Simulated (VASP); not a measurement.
Crystal: InPt3.

```xyz
4
Lattice="4.0490 0.0000 0.0000 0.0000 4.0490 0.0000 0.0000 0.0000 4.0490" Properties=species:S:1:pos:R:3 pbc="T T T"
In    0.0000    0.0000    0.0000
Pt    2.0245    2.0245    0.0000
Pt    0.0000    2.0245    2.0245
Pt    2.0245    0.0000    2.0245
```

| Item | Value |
| --- | --- |
| Program | VASP 6.6.1 |
| Task | relaxation of cell and atoms |
| Functional | PBEsol |
| Potentials or basis | VASP PAW PBE potentials, release 64 (In_d, Pt) |
| Cutoff | 600 eV |
| k mesh | 10 × 10 × 10 |
| Occupations | gaussian, width 0.1 eV |
| Spin | no spin polarisation |

At the start: pressure -8.6 GPa; volume 16.60 Å³/atom.

Where does the relaxation end?

Over 4 steps the energy falls by 19.3 meV/atom and the volume is 15.92 Å³/atom (-4.1 %); space group Pm-3m (No. 221, to 0.05 Å).

The path:
| step | energy change (eV) | largest force (eV/Å) | pressure (GPa) | volume (Å³) |
| --- | --- | --- | --- | --- |
| 1 | 0.0000 | 0.0000 | -8.62 | 66.38 |
| 2 | 0.3321 | 0.0000 | 26.30 | 58.17 |
| 3 | -0.0769 | 0.0000 | -0.28 | 63.73 |
| 4 | -0.0770 | 0.0000 | -0.03 | 63.66 |

Final structure:
```
CELL_PARAMETERS angstrom
3.99298 0.00000 0.00000
0.00000 3.99298 0.00000
0.00000 0.00000 3.99298
ATOMIC_POSITIONS crystal
In 0.00000 0.00000 0.00000
Pt 0.50000 0.50000 0.00000
Pt 0.00000 0.50000 0.50000
Pt 0.50000 0.00000 0.50000
```

Caveat: the PAW data sets were made with another functional, which shifts forces and pressure a little.

Run time: the PBEsol cell relaxation behind this (4 atoms in its input) took 2 min of wall time on one MPI rank of Intel Xeon 6975P-C (Granite Rapids). Launch command: `mpirun -np 1 vasp_std > vasp.out`. The host was shared with other jobs.
